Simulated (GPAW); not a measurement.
Runs of GPAW 26.7.0 on Cu2O (Cuprite). It takes space group Pn-3m (No. 224, cubic). The conventional cell has a = 4.260 Å, b = 4.260 Å, c = 4.260 Å, α = 90.00°, β = 90.00°, γ = 90.00°. Around Cu (site symmetry -3m) lie 2 O at 1.84 Å. O (site symmetry -43m) has 4 Cu at 1.84 Å as nearest neighbours. 

```csv
task,level,cell,smearing,optimizer,fmax,max steps,convergence,gap on the mesh (eV),pressure (GPa),relaxed volume (Å³/atom)
relaxation of cell and atoms,revPBE+D3(BJ),relaxed,fermi-dirac 0.05 eV,FIRE,0.01 eV/Å,40,density=1e-05 forces=0.0001,0.52,-0.1,(b)
relaxation of cell and atoms,RPBE+D4,relaxed,fermi-dirac 0.05 eV,BFGS,0.02 eV/Å,60,density=1e-05 forces=0.0001,(a),0.0,13.12
relaxation of cell and atoms,revPBE+D4,relaxed,fermi-dirac 0.05 eV,LBFGS,0.02 eV/Å,100,density=1e-05 forces=0.0001,0.52,0.0,13.05
single point,RPBE,as given,gaussian 0.02 eV,-,-,-,-,0.55,10.2,-
```

Alike in all rows: potentials or basis the program's PAW data sets (release 1.2.1) made for this functional, pw; no spin polarisation; k mesh 6 × 6 × 6; cutoff (eV) 800.

**Question.** Fill in the values left out.

**Answer.** (a) 0.51; (b) 13.03.

Caveats: with these Cu and Au data sets, volumes or pressures lay over 1.5 % or 2 GPa off other programs in two to four cells of ten; the real-space grid changes only in steps as the cell moves (some runs).

A k mesh can miss the band edges.

Runs at the PBE level aren't shown here.

Wall time of the runs with 6 atoms in the input: RPBE single point, 77 s; RPBE+D4 cell relaxation, 1.9 min; revPBE+D4 cell relaxation, 1.9 min; revPBE+D3(BJ) cell relaxation, 4.3 min. They ran on one thread of Arm Neoverse V2 or Intel Xeon 6975P-C (Granite Rapids). Each time covers all that its run computed. The hosts were shared, so the times are rough.
